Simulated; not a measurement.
# V2O5: a single-point run

Wanted: field gradients for V2O5.

Method: DFT, PBE, plane-wave PAW, default files, scalar-relativistic.

### Step 1. The structure to begin with

The structure is orthorhombic, space group Pnma (No. 62). Conventional cell: a = 9.984 Å, b = 3.572 Å, c = 9.972 Å, α = 90.00°, β = 90.00°, γ = 90.00°. V (site symmetry m) has 5 O at 1.59 to 2.02 Å as nearest neighbours. Around V (site symmetry m) lie 5 O at 1.60 to 1.99 Å. Around O (site symmetry m) lie 1 V at 1.60 Å. O (site symmetry m) is surrounded by 3 V at 1.89 to 1.99 Å. O (site symmetry m) has 3 V at 1.88 to 2.02 Å as nearest neighbours. Around O (site symmetry m) lie 1 V at 1.59 Å. Around O (site symmetry m) lie 2 V at 1.77 to 1.80 Å.

As a file:

```
V O
1.0
     9.98433    0.00000    0.00000
     0.00000    3.57243    0.00000
     0.00000    0.00000    9.97151
V O
8 20
Direct
  0.12520 0.75000 0.01538
  0.37480 0.25000 0.51538
  0.62520 0.75000 0.48462
  0.87480 0.25000 0.98462
  0.07043 0.25000 0.60480
  0.42957 0.75000 0.10480
  0.57043 0.25000 0.89520
  0.92957 0.75000 0.39520
  0.00388 0.75000 0.25344
  0.06337 0.75000 0.54329
  0.07092 0.25000 0.03547
  0.20979 0.75000 0.88012
  0.24414 0.25000 0.63977
  0.25586 0.75000 0.13977
  0.29021 0.25000 0.38012
  0.42908 0.75000 0.53547
  0.43663 0.25000 0.04329
  0.49612 0.25000 0.75344
  0.50388 0.75000 0.24656
  0.56337 0.75000 0.95671
  0.57092 0.25000 0.46453
  0.70979 0.75000 0.61988
  0.74414 0.25000 0.86023
  0.75586 0.75000 0.36023
  0.79021 0.25000 0.11988
  0.92908 0.75000 0.96453
  0.93663 0.25000 0.45671
  0.99612 0.25000 0.74656
```

### Step 2. Input and run

The input, input.yaml:

```yaml
crystal:
  lattice:
    - [9.9843254, 0.0, 0.0]
    - [0.0, 3.57243296, 0.0]
    - [0.0, 0.0, 9.97151125]
  atoms:
    - { symbol: V, position: [0.12519716, 0.75, 0.01538079] }
    - { symbol: V, position: [0.37480284, 0.25, 0.51538079] }
    - { symbol: V, position: [0.62519716, 0.75, 0.48461921] }
    - { symbol: V, position: [0.87480284, 0.25, 0.98461921] }
    - { symbol: V, position: [0.07042513, 0.25, 0.60480443] }
    - { symbol: V, position: [0.42957487, 0.75, 0.10480443] }
    - { symbol: V, position: [0.57042513, 0.25, 0.89519557] }
    - { symbol: V, position: [0.92957487, 0.75, 0.39519557] }
    - { symbol: O, position: [0.00387712, 0.75, 0.25343979] }
    - { symbol: O, position: [0.06337269, 0.75, 0.54329109] }
    - { symbol: O, position: [0.0709209, 0.25, 0.0354744] }
    - { symbol: O, position: [0.20979438, 0.75, 0.88011541] }
    - { symbol: O, position: [0.24414365, 0.25, 0.6397683] }
    - { symbol: O, position: [0.25585635, 0.75, 0.1397683] }
    - { symbol: O, position: [0.29020562, 0.25, 0.38011541] }
    - { symbol: O, position: [0.4290791, 0.75, 0.5354744] }
    - { symbol: O, position: [0.43662731, 0.25, 0.04329109] }
    - { symbol: O, position: [0.49612288, 0.25, 0.75343979] }
    - { symbol: O, position: [0.50387712, 0.75, 0.24656021] }
    - { symbol: O, position: [0.56337269, 0.75, 0.95670891] }
    - { symbol: O, position: [0.5709209, 0.25, 0.4645256] }
    - { symbol: O, position: [0.70979438, 0.75, 0.61988459] }
    - { symbol: O, position: [0.74414365, 0.25, 0.8602317] }
    - { symbol: O, position: [0.75585635, 0.75, 0.3602317] }
    - { symbol: O, position: [0.79020562, 0.25, 0.11988459] }
    - { symbol: O, position: [0.9290791, 0.75, 0.9645256] }
    - { symbol: O, position: [0.93662731, 0.25, 0.45670891] }
    - { symbol: O, position: [0.99612288, 0.25, 0.74656021] }
kpoints:
  mp_grid: { grid: [1, 1, 1] }
scf:
  occupations: { method: fermi_dirac, width: 0.02 }
  max_iter: 60
hamiltonian:
  xc: pbe
  pseudopotentials: { kind: paw }
output:
  forces: true
  stress: true
  populations: true
  efg:
    quadrupole_moments_barn: { V: -0.052, O: -0.02558 }
    contact_densities: true
```

On the command line:

```console
$ dft run input.yaml --threads 1 --pin off --max-ram 3072MiB --backend cpu --events-out ev --progress --plain --runs-dir out
```

The program printed:

```text
Warning: RAYON_NUM_THREADS=1 ignored (pool sized by the plan → 1); use --threads N
Engine: dft, aarch64-unknown-linux-gnu
Pseudopotentials: kind: paw
Pseudopotential: V, paw, valence charge 13, recommended cutoff 420 eV (normal), V.paw
Pseudopotential: O, paw, valence charge 6, recommended cutoff 420 eV (normal), O.paw
Functional definition: PBE
  parameter kappa = 0.804
  parameter beta = 0.06672455060314922
  exchange = pbe_x(kappa = kappa, mu = beta*pi^2/3)
  correlation = pbe_c(beta = beta)
Crystal: 28 atoms, lattice volume = 355.667 Å³
Basis set: ecut = 420 eV, 6951 PW (Γ), exchange–correlation on 144×48×144 points (8 copies of the dense FFT grid, shifted against one another)
Bands: 140, of which v1, the nominal top of the filled ones, is band 112 counted from 1 (111 counted from 0)
Symmetry: 8 space group operations
Space group: Pnma (ITA 62), of the structure as read, at distance tolerance 7.1e-5 Å
k-points: 1
Non-local potential: V, projectors of the file, l = 0: 3, l = 1: 2, l = 2: 3, l = 3: 1
Non-local potential: O, projectors of the file, l = 0: 2, l = 1: 2, l = 2: 1
PAW form: soft (Blöchl's): semilocal exchange-correlation on the pseudo side does not see the compensation charge
PAW one-centre angular grid: V, 590 points (default); XC on 64 Gauss nodes
PAW one-centre angular grid: O, 110 points (default); XC on 64 Gauss nodes
Initial density: superposition of atomic densities (neutral atoms: chi_scale 0, normalization atom), corrected by the library's trained network
Initial wavefunctions: pseudopotential atomic-orbital guess
Functional: x = pbe(κ = 0.804, μ = 0.2195149727645171), c = pbe(β = 0.06672455060314922)
SCF iter   1: F=—  HF=-34655.754138 eV  |F-HF|=—  |Δ(HF+E_count)|=         —  Δρ=3.28e-2  dr2=2.23e0  ethr=1.77e-3  ⟨swp⟩=5.0  Hψ=474  notcnv=0  defer=10
preconditioner: auto → Resta (q_TF=auto, 2.526 Å⁻¹)  ε∞=7.7  [insulator: Δε(μ)=2.166 eV  Ē_g=9.636 eV  σ=0.020 eV  W_gap=1.00  n_scr=98 (ndim 8)  ℏωp=24.9 eV  f_vac=0.155  D(μ)=0.00/eV (n_scr^D=0)  ε∞_Penn≈7.7]
SCF iter   2: F=—  HF=-34655.211499 eV  |F-HF|=—  |Δ(HF+E_count)|=   5.43e-1  Δρ=2.07e-2  dr2=1.10e0  ethr=9.93e-4  ⟨swp⟩=3.0  Hψ=245  notcnv=0  defer=24
SCF iter   3: F=—  HF=-34655.145831 eV  |F-HF|=—  |Δ(HF+E_count)|=   6.57e-2  Δρ=1.81e-2  dr2=1.28e0  ethr=4.90e-4  ⟨swp⟩=2.0  Hψ=188  notcnv=0  defer=24
SCF iter   4: F=—  HF=-34654.978395 eV  |F-HF|=—  |Δ(HF+E_count)|=   1.67e-1  Δρ=3.57e-3  dr2=6.22e-2  ethr=4.90e-4  ⟨swp⟩=2.0  Hψ=180  notcnv=0  defer=24
SCF iter   5: F=—  HF=-34654.971815 eV  |F-HF|=—  |Δ(HF+E_count)|=   6.58e-3  Δρ=1.82e-3  dr2=1.32e-2  ethr=2.78e-5  ⟨swp⟩=2.0  Hψ=165  notcnv=0  defer=24
SCF iter   6: F=—  HF=-34654.972820 eV  |F-HF|=—  |Δ(HF+E_count)|=   1.00e-3  Δρ=1.84e-3  dr2=1.55e-2  ethr=5.89e-6  ⟨swp⟩=2.0  Hψ=216  notcnv=0  defer=24
SCF iter   7: F=—  HF=-34654.971512 eV  |F-HF|=—  |Δ(HF+E_count)|=   1.31e-3  Δρ=5.65e-4  dr2=1.31e-3  ethr=5.89e-6  ⟨swp⟩=2.0  Hψ=177  notcnv=0  defer=24
SCF iter   8: F=—  HF=-34654.971649 eV  |F-HF|=—  |Δ(HF+E_count)|=   1.37e-4  Δρ=3.10e-4  dr2=3.69e-4  ethr=5.83e-7  ⟨swp⟩=2.0  Hψ=174  notcnv=0  defer=24
SCF iter   9: F=—  HF=-34654.971667 eV  |F-HF|=—  |Δ(HF+E_count)|=   1.81e-5  Δρ=1.22e-4  dr2=4.68e-5  ethr=1.65e-7  ⟨swp⟩=2.0  Hψ=188  notcnv=0  defer=24
SCF iter  10: F=—  HF=-34654.971916 eV  |F-HF|=—  |Δ(HF+E_count)|=   2.49e-4  Δρ=4.31e-5  dr2=7.78e-6  ethr=2.09e-8  ⟨swp⟩=2.0  Hψ=196  notcnv=0  defer=24
SCF iter  11: F=—  HF=-34654.971922 eV  |F-HF|=—  |Δ(HF+E_count)|=   5.10e-6  Δρ=1.54e-5  dr2=1.13e-6  ethr=3.47e-9  ⟨swp⟩=2.0  Hψ=218  notcnv=0  defer=24
SCF iter  12: F=—  HF=-34654.971922 eV  |F-HF|=—  |Δ(HF+E_count)|=   5.68e-7  Δρ=1.69e-5  dr2=9.04e-7  ethr=5.06e-10  ⟨swp⟩=2.0  Hψ=196  notcnv=0  defer=24
SCF iter  13: F=—  HF=-34654.971922 eV  |F-HF|=—  |Δ(HF+E_count)|=   9.71e-8  Δρ=4.97e-6  dr2=1.05e-7  ethr=4.03e-10  ⟨swp⟩=2.0  Hψ=196  notcnv=0  defer=24
SCF iter  14: F=-34654.971922 eV  HF=-34654.971922 eV  |F-HF|=1.08e-8  |Δ(HF+E_count)|=   8.87e-9  Δρ=2.39e-6  dr2=2.36e-8  ethr=4.46e-11  ⟨swp⟩=8.0  Hψ=542  notcnv=0
SCF 1 converged in 14 iterations: F = -34654.971922 eV  dr2 = 2.36e-8
SCF converged after 14 iterations
Free energy (F): -34654.971922 eV
Harris-Foulkes:  -34654.971922 eV  (|F-HF|=1.08e-8)
Internal energy: -34654.971922 eV  (E = F + TS)
E sigma→0 (E₀):  -34654.971922 eV
Fermi energy:    5.129248 eV
--- Per-component energies (eV) ---
  E_band       = -2791.492054
  E_kinetic    = 6184.197006
  E_local      = -22136.651690  (includes V_loc(G=0)·N_el)
  E_nonlocal   = 548.444201
  E_hartree    = 9027.143468
  E_xc         = -2509.265622
  E_vxc        = -3191.209580  (∫ρ·V_xc dr)
  E_paw        = -12034.486644  (= ΣΔE_a)
  E_vpaw       = -2250.620299  (= ΣTr[D̂ρ^β])
  E_aug_tail   = 0.050527  (compensation charges beyond the density's cutoff)
  E_ewald      = -13734.403169
  E_smearing   = -0.000000  (= −TS)
  E_closure    = -0.000000  (closes the sum)
  Σ components = -34654.971922   (vs F -34654.971922, Δ=0.00e0)
--- Forces (eV/Å), atoms counted from 1 ---
  atom   1  V      6.00913040     0.00000000    -0.96199091
  atom   2  V     -6.00913040     0.00000000    -0.96199091
  atom   3  V      6.00913040    -0.00000000     0.96199091
  atom   4  V     -6.00913040    -0.00000000     0.96199091
  atom   5  V      1.83738541    -0.00000000     4.80696266
  atom   6  V     -1.83738541     0.00000000     4.80696266
  atom   7  V      1.83738541     0.00000000    -4.80696266
  atom   8  V     -1.83738541     0.00000000    -4.80696266
  atom   9  O     -0.00143729     0.00000000     1.17634363
  atom  10  O     -0.27762269     0.00000000    -3.30807805
  atom  11  O     -4.00078126     0.00000000     1.18650046
  atom  12  O     -1.00291679    -0.00000000     0.47999146
  atom  13  O     -0.07221223     0.00000000    -0.31723179
  atom  14  O      0.07221223     0.00000000    -0.31723179
  atom  15  O      1.00291679    -0.00000000     0.47999146
  atom  16  O      4.00078126     0.00000000     1.18650046
  atom  17  O      0.27762269     0.00000000    -3.30807805
  atom  18  O      0.00143729     0.00000000     1.17634363
  atom  19  O     -0.00143729     0.00000000    -1.17634363
  atom  20  O     -0.27762269     0.00000000     3.30807805
  atom  21  O     -4.00078126     0.00000000    -1.18650046
  atom  22  O     -1.00291679     0.00000000    -0.47999146
  atom  23  O     -0.07221223     0.00000000     0.31723179
  atom  24  O      0.07221223     0.00000000     0.31723179
  atom  25  O      1.00291679     0.00000000    -0.47999146
  atom  26  O      4.00078126     0.00000000    -1.18650046
  atom  27  O      0.27762269     0.00000000     3.30807805
  atom  28  O      0.00143729     0.00000000    -1.17634363
  max |Σ_I F_I| component: 4.69e-15 eV/Å
--- Stress (GPa, compression-positive) ---
        4.689588       0.000000       0.000000
        0.000000       5.379439       0.000000
        0.000000       0.000000       4.196560
  P = ⅓ Tr σ = 4.7552 GPa (47.552 kbar)
--- PAW observables at the nuclei: V_zz in 10²¹ V/m², potentials from the cell's mean, atoms counted from 1 ---
  atom   1  V  V_zz =    +4.112515   η = 0.1886   by run symmetry: allowed   C_q = -5.1709 MHz
            electrostatic potential = -2685.319734 V   contact ρ = 66012.621774 e/Å³
  atom   2  V  V_zz =    +4.112515   η = 0.1886   by run symmetry: allowed   C_q = -5.1709 MHz
            electrostatic potential = -2685.319734 V   contact ρ = 66012.621774 e/Å³
  atom   3  V  V_zz =    +4.112515   η = 0.1886   by run symmetry: allowed   C_q = -5.1709 MHz
            electrostatic potential = -2685.319734 V   contact ρ = 66012.621774 e/Å³
  atom   4  V  V_zz =    +4.112515   η = 0.1886   by run symmetry: allowed   C_q = -5.1709 MHz
            electrostatic potential = -2685.319734 V   contact ρ = 66012.621774 e/Å³
  atom   5  V  V_zz =    +2.786715   η = 0.4297   by run symmetry: allowed   C_q = -3.5039 MHz
            electrostatic potential = -2685.297365 V   contact ρ = 66012.947155 e/Å³
  atom   6  V  V_zz =    +2.786715   η = 0.4297   by run symmetry: allowed   C_q = -3.5039 MHz
            electrostatic potential = -2685.297365 V   contact ρ = 66012.947155 e/Å³
  atom   7  V  V_zz =    +2.786715   η = 0.4297   by run symmetry: allowed   C_q = -3.5039 MHz
            electrostatic potential = -2685.297365 V   contact ρ = 66012.947155 e/Å³
  atom   8  V  V_zz =    +2.786715   η = 0.4297   by run symmetry: allowed   C_q = -3.5039 MHz
            electrostatic potential = -2685.297365 V   contact ρ = 66012.947155 e/Å³
  atom   9  O  V_zz =    +0.764694   η = 0.3156   by run symmetry: allowed   C_q = -0.4730 MHz
            electrostatic potential = -620.421779 V   contact ρ = 2161.688107 e/Å³
  atom  10  O  V_zz =    -8.100377   η = 0.3380   by run symmetry: allowed   C_q = +5.0103 MHz
            electrostatic potential = -620.144836 V   contact ρ = 2155.858505 e/Å³
  atom  11  O  V_zz =    -8.664617   η = 0.2143   by run symmetry: allowed   C_q = +5.3593 MHz
            electrostatic potential = -620.496237 V   contact ρ = 2155.887101 e/Å³
  atom  12  O  V_zz =    -2.221302   η = 0.8655   by run symmetry: allowed   C_q = +1.3739 MHz
            electrostatic potential = -620.280493 V   contact ρ = 2162.321021 e/Å³
  atom  13  O  V_zz =    -5.588643   η = 0.1498   by run symmetry: allowed   C_q = +3.4567 MHz
            electrostatic potential = -619.928823 V   contact ρ = 2159.628147 e/Å³
  atom  14  O  V_zz =    -5.588643   η = 0.1498   by run symmetry: allowed   C_q = +3.4567 MHz
            electrostatic potential = -619.928823 V   contact ρ = 2159.628147 e/Å³
  atom  15  O  V_zz =    -2.221302   η = 0.8655   by run symmetry: allowed   C_q = +1.3739 MHz
            electrostatic potential = -620.280493 V   contact ρ = 2162.321021 e/Å³
  atom  16  O  V_zz =    -8.664617   η = 0.2143   by run symmetry: allowed   C_q = +5.3593 MHz
            electrostatic potential = -620.496237 V   contact ρ = 2155.887101 e/Å³
  atom  17  O  V_zz =    -8.100377   η = 0.3380   by run symmetry: allowed   C_q = +5.0103 MHz
            electrostatic potential = -620.144836 V   contact ρ = 2155.858505 e/Å³
  atom  18  O  V_zz =    +0.764694   η = 0.3156   by run symmetry: allowed   C_q = -0.4730 MHz
            electrostatic potential = -620.421779 V   contact ρ = 2161.688107 e/Å³
  atom  19  O  V_zz =    +0.764694   η = 0.3156   by run symmetry: allowed   C_q = -0.4730 MHz
            electrostatic potential = -620.421779 V   contact ρ = 2161.688107 e/Å³
  atom  20  O  V_zz =    -8.100377   η = 0.3380   by run symmetry: allowed   C_q = +5.0103 MHz
            electrostatic potential = -620.144836 V   contact ρ = 2155.858505 e/Å³
  atom  21  O  V_zz =    -8.664617   η = 0.2143   by run symmetry: allowed   C_q = +5.3593 MHz
            electrostatic potential = -620.496237 V   contact ρ = 2155.887101 e/Å³
  atom  22  O  V_zz =    -2.221302   η = 0.8655   by run symmetry: allowed   C_q = +1.3739 MHz
            electrostatic potential = -620.280493 V   contact ρ = 2162.321021 e/Å³
  atom  23  O  V_zz =    -5.588643   η = 0.1498   by run symmetry: allowed   C_q = +3.4567 MHz
            electrostatic potential = -619.928823 V   contact ρ = 2159.628147 e/Å³
  atom  24  O  V_zz =    -5.588643   η = 0.1498   by run symmetry: allowed   C_q = +3.4567 MHz
            electrostatic potential = -619.928823 V   contact ρ = 2159.628147 e/Å³
  atom  25  O  V_zz =    -2.221302   η = 0.8655   by run symmetry: allowed   C_q = +1.3739 MHz
            electrostatic potential = -620.280493 V   contact ρ = 2162.321021 e/Å³
  atom  26  O  V_zz =    -8.664617   η = 0.2143   by run symmetry: allowed   C_q = +5.3593 MHz
            electrostatic potential = -620.496237 V   contact ρ = 2155.887101 e/Å³
  atom  27  O  V_zz =    -8.100377   η = 0.3380   by run symmetry: allowed   C_q = +5.0103 MHz
            electrostatic potential = -620.144836 V   contact ρ = 2155.858505 e/Å³
  atom  28  O  V_zz =    +0.764694   η = 0.3156   by run symmetry: allowed   C_q = -0.4730 MHz
            electrostatic potential = -620.421779 V   contact ρ = 2161.688107 e/Å³
--- Band table (eV) ---
  k-point 0: bands = ["-59.6518", "-59.6518", "-59.6387", "-59.6386", "-59.6258", "-59.6258", "-59.6131", "-59.6130", "-33.6721", "-33.6717", "-33.6412", "-33.6400", "-33.5917", "-33.5913", "-33.5729", "-33.5707", "-33.5567", "-33.5554", "-33.5256", "-33.5242", "-33.5181", "-33.5181", "-33.4924", "-33.4916", "-33.4790", "-33.4790", "-33.4764", "-33.4764", "-33.4519", "-33.4517", "-33.4387", "-33.4387", "-13.2998", "-13.2454", "-12.9438", "-12.9220", "-12.3932", "-12.3925", "-12.1550", "-12.1517", "-12.0712", "-12.0660", "-11.8854", "-11.8828", "-11.4076", "-11.3971", "-11.3940", "-11.3692", "-11.2884", "-11.2683", "-11.2459", "-11.1867", "-0.1858", "-0.1832", "-0.1527", "-0.1515", "0.0501", "0.0981", "0.1691", "0.1717", "0.1923", "0.2182", "0.4892", "0.5783", "0.5889", "0.6182", "1.0450", "1.0547", "1.0734", "1.1792", "1.3286", "1.6658", "1.6771", "1.7500", "1.7786", "1.8242", "1.9783", "2.0384", "2.1141", "2.1627", "2.2043", "2.2589", "2.3751", "2.3850", "2.4182", "2.4496", "2.6319", "2.6572", "2.7195", "2.7581", "2.7656", "2.8462", "2.8491", "2.9138", "3.0232", "3.1393", "3.1399", "3.2949", "3.3553", "3.4880", "3.4957", "3.4990", "3.5381", "3.5407", "3.5848", "3.7958", "3.8562", "3.8748", "3.9013", "4.0049", "4.0233", "4.1451", "6.1146", "6.1699", "6.2753", "6.3935", "7.3592", "7.4668", "7.5223", "7.5428", "7.7575", "7.7694", "7.7999", "7.8940", "8.0459", "8.2268", "8.4717", "8.6018", "8.7062", "8.7392", "8.8154", "8.8562", "8.8587", "8.8816", "8.9900", "8.9954", "9.0756", "9.1132", "9.1293", "9.1916"]
--- Löwdin populations: 28 sites ---
  site symbol       q [e]
     0      V     11.6588
     1      V     11.6588
     2      V     11.6588
     3      V     11.6588
     4      V     11.6613
     5      V     11.6613
     6      V     11.6613
     7      V     11.6613
     8      O      6.3639
     9      O      6.6580
    10      O      6.6513
    11      O      6.3276
    12      O      6.4718
    13      O      6.4718
    14      O      6.3276
    15      O      6.6513
    16      O      6.6580
    17      O      6.3639
    18      O      6.3639
    19      O      6.6580
    20      O      6.6513
    21      O      6.3276
    22      O      6.4718
    23      O      6.4718
    24      O      6.3276
    25      O      6.6513
    26      O      6.6580
    27      O      6.3639
  spilling = 0.003702 (of n_electrons = 224.000000)
```

Wall time 8.6 s (1 thread of Arm Neoverse V2, shared host); peak memory 0.5 GiB.

### Step 3. A second look at the input

The program finished normally. It gives a largest force of 6.1 eV/Å, which is large; a structure far from rest gives such values too, whatever the setting.

In the input, kpoints.mp_grid.grid is [1, 1, 1]. The zone is sampled at a single point, which suits only large cells or molecules.

Run again and compare: set kpoints.mp_grid.grid to [3, 6, 3].

### Step 4. Second run, to compare

Besides the cure, the input differs in scf.max_iter.

Changes to input.yaml since step 2:

```diff
@@ -35,6 +35,5 @@
 kpoints:
-  mp_grid: { grid: [1, 1, 1] }
+  mp_grid: { grid: [3, 6, 3] }
 scf:
   occupations: { method: fermi_dirac, width: 0.02 }
-  max_iter: 60
 hamiltonian:
```

On the command line:

```console
$ dft run input.yaml --threads 1 --pin off --max-ram 3072MiB --backend cpu --events-out ev --progress --plain --runs-dir out
```

Excerpt of the output:

```text
[...]
Basis set: ecut = 420 eV, 6951 PW (Γ), exchange–correlation on 144×48×144 points (8 copies of the dense FFT grid, shifted against one another)
[...]
k-points: 16 of 54
[...]
SCF iter   1: F=—  HF=-34662.296376 eV  |F-HF|=—  |Δ(HF+E_count)|=         —  Δρ=8.91e-3  dr2=3.34e-1  ethr=1.77e-3  ⟨swp⟩=4.6  Hψ=7559  notcnv=0  defer=152
preconditioner: auto → Resta (q_TF=auto, 2.526 Å⁻¹)  ε∞=7.8  [insulator: Δε(μ)=2.038 eV  Ē_g=9.583 eV  σ=0.020 eV  W_gap=1.00  n_scr=98 (ndim 8)  ℏωp=24.9 eV  f_vac=0.155  D(μ)=0.00/eV (n_scr^D=0)  ε∞_Penn≈7.8]
SCF iter   2: F=—  HF=-34662.288250 eV  |F-HF|=—  |Δ(HF+E_count)|=   8.13e-3  Δρ=9.62e-3  dr2=2.84e-1  ethr=1.49e-4  ⟨swp⟩=2.0  Hψ=3567  notcnv=0  defer=384
[...]
SCF iter  11: F=—  HF=-34662.257249 eV  |F-HF|=—  |Δ(HF+E_count)|=   6.87e-7  Δρ=1.03e-5  dr2=3.53e-7  ethr=2.53e-10  ⟨swp⟩=2.0  Hψ=3136  notcnv=0  defer=384
SCF iter  12: F=-34662.257249 eV  HF=-34662.257249 eV  |F-HF|=9.97e-10  |Δ(HF+E_count)|=   7.23e-9  Δρ=3.01e-6  dr2=3.76e-8  ethr=4.46e-11  ⟨swp⟩=7.1  Hψ=9713  notcnv=0
[...]
SCF converged after 12 iterations
Free energy (F): -34662.257249 eV
[...]
E sigma→0 (E₀):  -34662.257249 eV
Fermi energy:    5.173725 eV
[...]
  P = ⅓ Tr σ = 2.2187 GPa (22.187 kbar)
[...]
```

Wall time 90 s (1 thread of Arm Neoverse V2, shared host); peak memory 0.92 GiB.

Site by site (atoms counted from 1):

| site | atoms | first shell | V_zz (10²¹ V/m²) | η | C_Q (MHz) |
| --- | --- | --- | --- | --- | --- |
| V1 | 1, 2, 3, 4 | 5 O at 1.59–2.02 Å | 1.06 | 0.15 | -1.33 (⁵¹V) |
| V5 | 5, 6, 7, 8 | 5 O at 1.60–1.99 Å | -1.53 | 0.73 | 1.92 (⁵¹V) |
| O9 | 9, 18, 19, 28 | 1 V at 1.60 Å; also 1 V at 2.66 Å | 1.47 | 0.72 | -0.911 (¹⁷O) |
| O10 | 10, 17, 20, 27 | 3 V at 1.89–1.99 Å | -4.73 | 0.72 | 2.93 (¹⁷O) |
| O11 | 11, 16, 21, 26 | 3 V at 1.88–2.02 Å | -5.23 | 0.61 | 3.23 (¹⁷O) |
| O12 | 12, 15, 22, 25 | 1 V at 1.59 Å; also 1 V at 3.14 Å | -2.24 | 0.17 | 1.39 (¹⁷O) |
| O13 | 13, 14, 23, 24 | 2 V at 1.77–1.80 Å, angle 125° | -4.48 | 0.12 | 2.77 (¹⁷O) |

C_Q = eQV_zz/h, which is 24.18 MHz for Q = 1 b and V_zz = 10²¹ V/m²; η = (V_xx − V_yy)/V_zz. Nuclear quadrupole moments: year-2017 set (Pyykkö).

| run | ending | energy change | pressure (GPa) | gap (eV) | force (eV/Å) | cycles | time |
| --- | --- | --- | --- | --- | --- | --- | --- |
| first try | converged | +260.2 meV/atom | 4.8 | 1.97 | 6.09 | 14 | 8.6 s |
| second try | converged | 0 | 2.2 | 1.98 | 0.62 | 12 | 90 s |

### Step 5. Outcome

| quantity | value |
| --- | --- |
| first try | converged, 14 SCF cycles |
| fault in the input | one k-point |
| second try | converged, 12 SCF cycles |
| energy (zero set by the potentials) | -34662.2572 eV |
| pressure | 2.22 GPa |
| gap on the mesh | 1.98 eV |
| largest force | 0.619 eV/Å |
| largest V_zz in size | 5.23 × 10²¹ V/m² at O11 |

**Reading.** Both runs converge, but the first lies +260.2 meV/atom from the second; on mending, the pressure goes from 4.8 to 2.2 GPa, the largest force goes from 6.09 to 0.62 eV/Å. The second, on usual settings, is the one to trust of the two, though its own convergence isn't tested here. The largest force in the second run is 0.619 eV/Å, so the atoms are not at their relaxed places.

These are semilocal Kohn-Sham gaps, which aren't the measured quantity. Such gaps usually fall short of the measured ones.
